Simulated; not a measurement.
Calculated ⁴¹K NMR of the central transition for KSiH3

Cell: a computed structure from the Materials Project (it need not be an observed phase), taken as it stands.

Space group Pnma (No. 62); a = 8.7710, b = 5.3013, c = 6.8769 Å.

```csv
site,Wyckoff,site symmetry,x,y,z
K,4c,.m.,0.6857,0.2500,0.3509
Si,4c,.m.,0.5458,0.2500,0.8489
H9,8d,1,0.4193,0.9610,0.2993
H17,4c,.m.,0.8749,0.2500,0.6955
```

One atom of each set is listed.

Method: Kohn–Sham DFT, r2SCAN, plane waves and PAW, scalar-relativistic, 500 eV cutoff, Γ-centred 4×6×5 k-points, Fermi–Dirac smearing 0.05 eV.

⁴¹K has I = 3/2 and Q = 73.40 mb (Pyykkö 2018); at 9.4 T its Larmor frequency is ν₀ = 10.3 MHz. Only the quadrupole interaction is simulated: positions count from each site's isotropic chemical shift, and J coupling is left out, as are shift anisotropy and dipolar coupling, which fast spinning averages.

Simulated pattern of one K site (fast magic-angle spinning, Gaussian broadening 0.2 kHz):

offset (kHz), height and a bar:
```
   -3.147          1 
   -3.010          5 #
   -2.873          9 ##
   -2.736         10 ###
   -2.599         10 ###
   -2.462         11 ###
   -2.325         18 #####
   -2.188         33 ##########
   -2.051         42 #############
   -1.914         51 ###############
   -1.776         75 ######################
   -1.639         96 #############################
   -1.502         83 #########################
   -1.365         73 ######################
   -1.228         72 ######################
   -1.091         76 #######################
   -0.954         89 ###########################
   -0.817        100 ##############################
   -0.680         84 #########################
   -0.543         68 ####################
   -0.405         59 ##################
   -0.268         48 ##############
   -0.131         21 ######
    0.006          2
```

(1) Which |C_Q| and η does the pattern imply?

## Answers

(1) The pattern spans 2.87 kHz before broadening and its centre of gravity is at -1.24 kHz, which fixes P_Q; the places of the horns and steps fix η. That gives P_Q = 0.713 MHz, |C_Q| = 0.695 MHz and η = 0.40. The sign of C_Q can't be read from the pattern.

Cost: the run behind this (20 atoms in its input) took 81 s of wall time on one thread of Arm Neoverse V2. The command was `dft run input.yaml --threads 1 --pin off --max-ram 2560MiB --backend cpu --events-out ev --progress --plain --runs-dir out`. The host was shared with other jobs. The program was a development build.
